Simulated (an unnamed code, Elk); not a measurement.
**Lu by two all-electron programs**

```xyz
2
Lattice="3.5181 0.0000 0.0000 -1.7590 3.0467 0.0000 0.0000 0.0000 5.4461" Properties=species:S:1:pos:R:3 pbc="T T T"
Lu    0.0000    2.0311    1.3615
Lu    1.7590    1.0156    4.0846
```

Atom numbers follow the list: Lu1, Lu2.

Structure from Materials Project entry mp-145 (possibly hypothetical), not relaxed further.

Spin–orbit coupling is left out, though it moves levels of the heavy atoms by tenths of an eV or more.

Methods: DFT, PBE, all-electron LAPW, scalar-relativistic (unnamed code); DFT, PBE, all-electron APW+lo, Dirac cores, scalar-relativistic bands (Elk 11.2.3 with local patches).

For LAPW: a Γ-centred 12×12×7 k mesh, Fermi–Dirac smearing of 0.03 eV, basis error target 1 meV/atom, no spin polarisation. Elk uses a Γ-centred 9×9×6 k mesh, Fermi–Dirac smearing of 0.0272 eV, R·Kmax = 8 on the mean sphere radius, lmax = 10.

Levels are in eV from the Fermi level of each run, named by the unnamed code's filling and matched by band index.

Problem. Give the gap or its absence and band levels at some symmetry points as each program finds them.

Solution. Gap: none: bands cross the Fermi level, a metal.
| quantity | unnamed code | Elk | difference |
| --- | --- | --- | --- |
| third level below zero at M (0.500, 0.000, 0.000) | -1.392 | -1.390 | +0.002 |
| highest filled level at M (0.500, 0.000, 0.000) | -0.396 | -0.389 | +0.007 |
| lowest empty level at M (0.500, 0.000, 0.000) | 1.633 | 1.639 | +0.006 |
| third empty level at M (0.500, 0.000, 0.000) | 2.432 | 2.440 | +0.008 |
| third level below zero at L (0.500, 0.000, 0.500) | -4.888 | -4.867 | +0.021 |
| highest filled level at L (0.500, 0.000, 0.500) | -2.099 | -2.096 | +0.003 |
| lowest empty level at L (0.500, 0.000, 0.500) | 0.103 | 0.112 | +0.009 |
| third empty level at L (0.500, 0.000, 0.500) | 1.368 | 1.372 | +0.004 |
| third level below zero at A (0.000, 0.000, 0.500) | -4.865 | -4.842 | +0.023 |
| highest filled level at A (0.000, 0.000, 0.500) | -4.340 | -4.339 | +0.001 |
| lowest empty level at A (0.000, 0.000, 0.500) | 1.256 | 1.264 | +0.008 |
| third empty level at A (0.000, 0.000, 0.500) | 2.053 | 2.066 | +0.013 |

Problem. How closely do the listed levels (all under 8 eV) agree, and where least?

Solution. On average within 9 meV; the largest difference is 23 meV, for the third level below zero at A (0.000, 0.000, 0.500). Mesh, smearing or basis can differ between the runs, so the differences give a measure of numerical error and don't rank the programs.

Wall-clock with 2 atoms in the input: unnamed code, 34 s on one thread of Arm Neoverse V1. Time covers all that its run computed. The hosts were shared with other jobs. The unnamed code was a development build.
